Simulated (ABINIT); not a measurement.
# Si (P6_3/mmc) in ABINIT: a series of runs

Runs on Si. Level: LDA. Tasks: single point, relaxation of cell and atoms.

Everything below comes from runs of ABINIT 10.8.3 (patched build). Logs are shortened: lines on timing, memory, paths and dates and some standing lists are left out, and cuts for length are marked. The log counts tension as positive stress, the text compression.

### Step 1. The structure

It takes space group P6_3/mmc (No. 194, hexagonal). Conventional cell: a = 3.831 Å, b = 3.831 Å, c = 6.333 Å, α = 90.00°, β = 90.00°, γ = 120.00°. Si (site symmetry 3m) has 4 Si at 2.35 to 2.37 Å as nearest neighbours.

This isn't the form of Si at room conditions, which is diamond.

### Step 2. Single point, LDA

Input file run.abi:

```
# Pseudopotentials
pp_dirpath "./"
pseudos "Si.upf"

# Structure
acell 3*1.0 Angstrom
rprim
     3.8313174605     0.0000000000     0.0000000000
    -1.9156587303     3.3180182508     0.0000000000
     0.0000000000     0.0000000000     6.3326220002
ntypat 1
znucl 14
natom 4
typat 1 1 1 1
xred
     0.6666666667     0.3333333333     0.9369905000
     0.3333333333     0.6666666667     0.4369905000
     0.6666666667     0.3333333333     0.5630095000
     0.3333333333     0.6666666667     0.0630095000

# Plane-wave basis
ecut 380.959407 eV

# k points
kptopt 1
ngkpt 6 6 3
nshiftk 1
shiftk 0.0 0.0 0.0

# Exchange and correlation
ixc 7

# Bands and occupations
nband 12
occopt 3
tsmear 0.00183747

# SCF cycle
nstep 100
tolvrs 1.0e-10

# Output
iomode 3
prtwf 0
prtden 0
prteig 0
prtebands 0
enunit 2
```

Potentials or basis: PseudoDojo NC SR LDA v0.4.1 standard.

Started as:

```
$ abinit run.abi > log 2>&1
```

run.abo:

```text
.Version 10.8.3 of ABINIT
 Symmetries : space group P6_3/m m c (#194); Bravais hP (primitive hexag.)
================================================================================
 Values of the parameters that define the memory need of the present run
     intxc =       0    ionmov =       0      iscf =       7    lmnmax =       6
     lnmax =       6     mgfft =      45  mpssoang =       3    mqgrid =    3001
     natom =       4  nloc_mem =       1    nspden =       1   nspinor =       1
    nsppol =       1      nsym =      24    n1xccc =    2501    ntypat =       1
    occopt =       3   xclevel =       1
       mpw =        1386          nfft =       32805          nkpt =          14
================================================================================
================================================================================

--------------------------------------------------------------------------------
------------- Echo of variables that govern the present computation ------------
--------------------------------------------------------------------------------
 -outvars: echo values of preprocessed input variables --------
            acell      1.8897261259E+00  1.8897261259E+00  1.8897261259E+00 Bohr
              amu      2.80855000E+01
             ecut      1.40000000E+01 Hartree
           enunit           2
              ixc           7
         kptrlatt        6    0    0      0    6    0      0    0    3
          kptrlen      3.59007637E+01
            natom           4
            nband          12
            ngfft          27      27      45
             nkpt          14
            nstep         100
             nsym          24
           ntypat           1
           occopt           3
           prtden           0
        prtebands           0
           prteig           0
            prtwf           0
            rprim      3.8313174605E+00  0.0000000000E+00  0.0000000000E+00
                      -1.9156587303E+00  3.3180182508E+00  0.0000000000E+00
                       0.0000000000E+00  0.0000000000E+00  6.3326220002E+00
          spgroup         194
           tolvrs      1.00000000E-10
           tsmear      1.83747000E-03 Hartree
            typat      1  1  1  1
           xangst      1.9156587302E+00  1.1060060836E+00  5.9336066543E+00
                      -3.3333085900E-11  2.2120121672E+00  2.7672956542E+00
                       1.9156587302E+00  1.1060060836E+00  3.5653263460E+00
                      -3.3333085900E-11  2.2120121672E+00  3.9901534592E-01
            xcart      3.6200703508E+00  2.0900485916E+00  1.1212891515E+01
                      -6.2990403282E-11  4.1800971832E+00  5.2294308958E+00
                       3.6200703508E+00  2.0900485916E+00  6.7374903435E+00
                      -6.2990403282E-11  4.1800971832E+00  7.5402972383E-01
             xred      6.6666666667E-01  3.3333333333E-01  9.3699050000E-01
                       3.3333333333E-01  6.6666666667E-01  4.3699050000E-01
                       6.6666666667E-01  3.3333333333E-01  5.6300950000E-01
                       3.3333333333E-01  6.6666666667E-01  6.3009500000E-02
            znucl       14.00000

================================================================================

 chkinp: Checking input parameters for consistency.

================================================================================
== DATASET  1 ==================================================================

--- !DatasetInfo
iteration_state: {dtset: 1, }
dimensions: {natom: 4, nkpt: 14, mband: 12, nsppol: 1, nspinor: 1, nspden: 1, mpw: 1386, }
cutoff_energies: {ecut:  14.0, pawecutdg:  -1.0, }
electrons: {nelect:   1.60000000E+01, charge:   0.00000000E+00, occopt:   3.00000000E+00, tsmear:   1.83747000E-03, }
meta: {optdriver: 0, ionmov: 0, optcell: 0, iscf: 7, paral_kgb: 0, }
...

 Exchange-correlation functional for the present dataset will be:
  LDA: Perdew-Wang 92 LSD fit to Ceperley-Alder data - ixc=7
  J.P.Perdew and Y.Wang, PRB 45, 13244 (1992)

 Real(R)+Recip(G) space primitive vectors, cartesian coordinates (Bohr,Bohr^-1):
 R(1)=  7.2401407  0.0000000  0.0000000  G(1)=  0.1381189  0.0797430  0.0000000
 R(2)= -3.6200704  6.2701458  0.0000000  G(2)=  0.0000000  0.1594859  0.0000000
 R(3)=  0.0000000  0.0000000 11.9669212  G(3)=  0.0000000  0.0000000  0.0835637
 Unit cell volume ucvol=  5.4325918E+02 bohr^3
 Angles (23,13,12)=  9.00000000E+01  9.00000000E+01  1.20000000E+02 degrees

 getcut: wavevector=  0.0000  0.0000  0.0000  ngfft=  27  27  45
         ecut(hartree)=     14.000   => boxcut(ratio)=   2.13415

--- Pseudopotential description ------------------------------------------------
- pspini: atom type   1  psp file is ./Si.upf
12 -1012 2 -1 1510                            pspcod,pspxc,lmax,lloc,mmax
     nproj     2     2     2

   4.26882533E+02                                ecore*ucvol(ha*bohr**3)
--------------------------------------------------------------------------------

================================================================================

--- !BeginCycle
iteration_state: {dtset: 1, }
solver: {iscf: 7, nstep: 100, nline: 4, wfoptalg: 0, }
tolerances: {tolvrs: 1.00E-10, }
...

     iter   Etot(hartree)      deltaE(h)  residm     vres2
 ETOT  1  -17.036556928908    -1.704E+01 1.214E-02 1.403E+01
 ETOT  2  -17.046947881216    -1.039E-02 5.547E-03 5.338E-01
 ETOT  3  -17.047094967573    -1.471E-04 6.555E-04 1.471E-02
 ETOT  4  -17.047097150914    -2.183E-06 4.487E-04 1.463E-04
 ETOT  5  -17.047097173774    -2.286E-08 1.476E-04 1.937E-06
 ETOT  6  -17.047097174212    -4.387E-10 1.958E-04 2.004E-08
 ETOT  7  -17.047097174220    -7.624E-12 1.106E-04 4.171E-10
 ETOT  8  -17.047097174220     2.842E-14 9.031E-05 1.673E-11

 At SCF step    8       vres2   =  1.67E-11 < tolvrs=  1.00E-10 =>converged.

 Cartesian components of stress tensor (hartree/bohr^3)
  sigma(1 1)=  8.05283031E-05  sigma(3 2)=  0.00000000E+00
  sigma(2 2)=  8.05283030E-05  sigma(3 1)=  0.00000000E+00
  sigma(3 3)=  8.16378386E-05  sigma(2 1)=  2.30103726E-14

--- !ResultsGS
iteration_state: {dtset: 1, }
comment   : Summary of ground state results
lattice_vectors:
- [  7.2401407,   0.0000000,   0.0000000, ]
- [ -3.6200704,   6.2701458,   0.0000000, ]
- [  0.0000000,   0.0000000,  11.9669212, ]
lattice_lengths: [   7.24014,    7.24014,   11.96692, ]
lattice_angles: [ 90.000,  90.000, 120.000, ] # degrees, (23, 13, 12)
lattice_volume:   5.4325918E+02
convergence: {deltae:  2.842E-14, res2:  1.673E-11, residm:  9.031E-05, diffor: null, }
etotal    :  -1.70470972E+01
entropy   :   0.00000000E+00
fermie    :   1.85739676E-01
cartesian_stress_tensor: # hartree/bohr^3
- [  8.05283031E-05,   2.30103726E-14,   0.00000000E+00, ]
- [  2.30103726E-14,   8.05283030E-05,   0.00000000E+00, ]
- [  0.00000000E+00,   0.00000000E+00,   8.16378386E-05, ]
pressure_GPa:  -2.3801E+00
xred      :
- [  6.6667E-01,   3.3333E-01,   9.3699E-01, Si]
- [  3.3333E-01,   6.6667E-01,   4.3699E-01, Si]
- [  6.6667E-01,   3.3333E-01,   5.6301E-01, Si]
- [  3.3333E-01,   6.6667E-01,   6.3010E-02, Si]
cartesian_forces: # hartree/bohr
- [ -9.29762740E-30,  -1.34199692E-28,   3.96408062E-04, ]
- [  1.20869156E-28,   1.12727741E-28,   3.96408062E-04, ]
- [ -6.50833918E-29,  -4.24071027E-28,  -3.96408062E-04, ]
- [ -4.64881370E-29,   4.45542978E-28,  -3.96408062E-04, ]
force_length_stats: {min:   3.96408062E-04, max:   3.96408062E-04, mean:   3.96408062E-04, }
...

 Integrated electronic density in atomic spheres:
 ------------------------------------------------
 Atom  Sphere_radius  Integrated_density
    1        2.00000          1.79326611
    2        2.00000          1.78027728
    3        2.00000          1.78027728
    4        2.00000          1.79326611
================================================================================

 ----iterations are completed or convergence reached----

 Mean square residual over all n,k,spin=   11.983E-07; max=  90.315E-06
 reduced coordinates (array xred) for    4 atoms
       0.666666666667      0.333333333333      0.936990500000
       0.333333333333      0.666666666667      0.436990500000
       0.666666666667      0.333333333333      0.563009500000
       0.333333333333      0.666666666667      0.063009500000
 rms dE/dt=  2.7388E-03; max dE/dt=  4.7438E-03; dE/dt below (all hartree)
    1      -0.000000000000      0.000000000000     -0.004743784060
    2      -0.000000000000     -0.000000000000     -0.004743784060
    3       0.000000000000      0.000000000000      0.004743784060
    4       0.000000000000     -0.000000000000      0.004743784060

 cartesian coordinates (angstrom) at end:
    1      1.91565873023333     1.10600608360000     5.93360665427840
    2     -0.00000000003333     2.21201216720000     2.76729565417840
    3      1.91565873023333     1.10600608360000     3.56532634602160
    4     -0.00000000003333     2.21201216720000     0.39901534592160

 cartesian forces (hartree/bohr) at end:
    1     -0.00000000000000    -0.00000000000000     0.00039640806230
    2      0.00000000000000     0.00000000000000     0.00039640806230
    3     -0.00000000000000    -0.00000000000000    -0.00039640806230
    4     -0.00000000000000     0.00000000000000    -0.00039640806230
 frms,max,avg= 2.2886630E-04 3.9640806E-04   0.000E+00  0.000E+00  0.000E+00 h/b

 cartesian forces (eV/Angstrom) at end:
    1     -0.00000000000000    -0.00000000000000     0.02038412214171
    2      0.00000000000000     0.00000000000000     0.02038412214171
    3     -0.00000000000000    -0.00000000000000    -0.02038412214171
    4     -0.00000000000000     0.00000000000000    -0.02038412214171
 frms,max,avg= 1.1768778E-02 2.0384122E-02   0.000E+00  0.000E+00  0.000E+00 e/A
 length scales=  1.889726125908  1.889726125908  1.889726125908 bohr
              =  1.000000000000  1.000000000000  1.000000000000 angstroms
 Fermi (or HOMO) energy (hartree) =   0.18574   Average Vxc (hartree)=  -0.34622
 Eigenvalues (hartree) for nkpt=  14  k points:
 kpt#   1, nband= 12, wtk=  0.00926, kpt=  0.0000  0.0000  0.0000 (reduced coord)
  -0.26791   -0.18390   -0.08580    0.12459    0.12459    0.16732    0.18021    0.18021
   0.21403    0.25270    0.25270    0.26402
      occupation numbers for kpt#   1
   2.00000    2.00000    2.00000    2.00000    2.00000    1.99991    1.90595    1.90595
   0.00000    0.00000    0.00000    0.00000
 prteigrs : prtvol=0 or 1, do not print more k-points.

 Fermi (or HOMO) energy (eV) =   5.05423   Average Vxc (eV)=  -9.42106
 Eigenvalues (   eV  ) for nkpt=  14  k points:
 kpt#   1, nband= 12, wtk=  0.00926, kpt=  0.0000  0.0000  0.0000 (reduced coord)
  -7.29033   -5.00417   -2.33470    3.39031    3.39031    4.55306    4.90379    4.90379
   5.82411    6.87644    6.87644    7.18425
 prteigrs : prtvol=0 or 1, do not print more k-points.

--- !EnergyTerms
iteration_state     : {dtset: 1, }
comment             : Components of total free energy in Hartree
kinetic             :  6.14903522274790E+00
hartree             :  1.12368369216830E+00
xc                  : -6.19301229448954E+00
Ewald energy        : -1.67450768243342E+01
psp_core            :  7.85780610541265E-01
local_psp           : -4.78539483249387E+00
non_local_psp       :  2.61791490992610E+00
internal            : -1.70470695159341E+01
'-kT*entropy'       : -2.76582859532761E-05
total_energy        : -1.70470971742201E+01
total_energy_eV     : -4.63875145580473E+02
band_energy         : -2.38192899911778E-01
...

 Cartesian components of stress tensor (hartree/bohr^3)
  sigma(1 1)=  8.05283031E-05  sigma(3 2)=  0.00000000E+00
  sigma(2 2)=  8.05283030E-05  sigma(3 1)=  0.00000000E+00
  sigma(3 3)=  8.16378386E-05  sigma(2 1)=  2.30103726E-14

-Cartesian components of stress tensor (GPa)         [Pressure= -2.3801E+00 GPa]
- sigma(1 1)=  2.36922447E+00  sigma(3 2)=  0.00000000E+00
- sigma(2 2)=  2.36922447E+00  sigma(3 1)=  0.00000000E+00
- sigma(3 3)=  2.40186814E+00  sigma(2 1)=  6.76988536E-10

== END DATASET(S) ==============================================================
================================================================================

 -outvars: echo values of variables after computation  --------
            acell      1.8897261259E+00  1.8897261259E+00  1.8897261259E+00 Bohr
           etotal     -1.7047097174E+01
            fcart     -9.2976274014E-30 -1.3419969207E-28  3.9640806230E-04
                       1.2086915622E-28  1.1272774134E-28  3.9640806230E-04
                      -6.5083391810E-29 -4.2407102696E-28 -3.9640806230E-04
                      -4.6488137007E-29  4.4554297769E-28 -3.9640806230E-04
            rprim      3.8313174605E+00  0.0000000000E+00  0.0000000000E+00
                      -1.9156587303E+00  3.3180182508E+00  0.0000000000E+00
                       0.0000000000E+00  0.0000000000E+00  6.3326220002E+00
           strten      8.0528303084E-05  8.0528303044E-05  8.1637838591E-05
                       0.0000000000E+00  0.0000000000E+00  2.3010372644E-14
           xangst      1.9156587302E+00  1.1060060836E+00  5.9336066543E+00
                      -3.3333085900E-11  2.2120121672E+00  2.7672956542E+00
                       1.9156587302E+00  1.1060060836E+00  3.5653263460E+00
                      -3.3333085900E-11  2.2120121672E+00  3.9901534592E-01
             xred      6.6666666667E-01  3.3333333333E-01  9.3699050000E-01
                       3.3333333333E-01  6.6666666667E-01  4.3699050000E-01
                       6.6666666667E-01  3.3333333333E-01  5.6300950000E-01
                       3.3333333333E-01  6.6666666667E-01  6.3009500000E-02
 Calculation completed.
```

It took 5 s on 1 thread of Arm Neoverse V2, shared host; peak memory 0.06 GiB.

Results:

```yaml
Free_energy: -463.8751 eV
Pressure: -2.4 GPa
Largest_force: 0.020 eV/Å
Band_gap_on_the_k_mesh: 0.32 eV, indirect (least direct gap 0.92 eV)
Valence_electrons_inside_the_program's_atomic_spheres: Si 1.79, 1.78 (radii [1.0584] Å)
```

Forces in eV/Å, atoms in the order of the input:
```
Si   0.000  0.000  0.020
Si   0.000  0.000  0.020
Si   0.000  0.000 -0.020
Si   0.000  0.000 -0.020
```

Caveat: an odd mesh through Γ misses points on the zone boundary, where band edges often lie. A hybrid or GW would open this gap; LDA tends to underestimate it.

### Step 3. Relaxation of cell and atoms, LDA

Input file run.abi:

```
# Pseudopotentials
pp_dirpath "./"
pseudos "Si.upf"

# Structure
acell 7.2401406968 7.240140697 11.9669212312
rprim
     1.0000000000     0.0000000000     0.0000000000
    -0.5000000000     0.8660254038     0.0000000000
     0.0000000000     0.0000000000     1.0000000000
ntypat 1
znucl 14
natom 4
typat 1 1 1 1
chkprim 0
chksymtnons 0
tolsym 1.0e-6
xred
            2/3            1/3   0.9369905000
            1/3            2/3   0.4369905000
            2/3            1/3   0.5630095000
            1/3            2/3   0.0630095000

# Plane-wave basis
ecut 16.0
ecutsm 0.5

# k points
kptopt 1
ngkpt 6 6 3
nshiftk 1
shiftk 0.0 0.0 0.0

# Exchange and correlation
ixc 7

# Bands and occupations
nband 12
occopt 3
tsmear 0.00183747

# SCF cycle
nstep 80
tolvrs 1.0e-12

# Output
iomode 3
prteig 0
prtebands 0
prtwf 0
prtden 0

# Relaxation
ionmov 2
optcell 2
ntime 50
tolmxf 2.0e-5
dilatmx 1.08
```

Potentials or basis: PseudoDojo NC SR LDA v0.4.1 standard.

Started as:

```
$ abinit run.abi > log 2>&1
```

Run time: 34 s. Hardware: 1 thread of Arm Neoverse V2, shared host; peak memory 0.07 GiB.

It converged, with:

```
Free energy                            : -463.8946 eV
Relaxed volume                         : 19.62 Å³/atom
Relaxed cell                           : a = 3.799 Å, b = 3.799 Å, c = 6.277 Å, α = 90.00°, β = 90.00°, γ = 120.00°
Space group after relaxing (to 0.05 Å) : P6_3/mmc (No. 194)
Energy gained by relaxing              : 3.8 meV/atom
Ionic steps                            : 6
Pressure after relaxing                : 0.0 GPa
Band gap on the k mesh                 : 0.27 eV, indirect (least direct gap 0.99 eV)
```

The path:
```
step  energy change (eV)  largest force (eV/Å)  pressure (GPa)  volume (Å³)
   1              0.0000                0.0203           -2.34        80.50
   2             -0.0073                0.0126           -1.71        79.93
   3             -0.0153                0.0056            0.06        78.41
   4             -0.0153                0.0030            0.00        78.46
   5             -0.0153                0.0016            0.00        78.46
   6             -0.0153                0.0003            0.00        78.46
```

Final structure:
```xyz
4
Lattice="3.7991 0.0000 0.0000 -1.8996 3.2901 0.0000 0.0000 0.0000 6.2770" Properties=species:S:1:pos:R:3 pbc="T T T"
Si    1.8996    1.0967    5.8820
Si    0.0000    2.1934    2.7435
Si    1.8996    1.0967    3.5335
Si    0.0000    2.1934    0.3950
```

Caveat: an odd mesh through Γ misses points on the zone boundary, where band edges often lie.

[end of part 1 of 2]
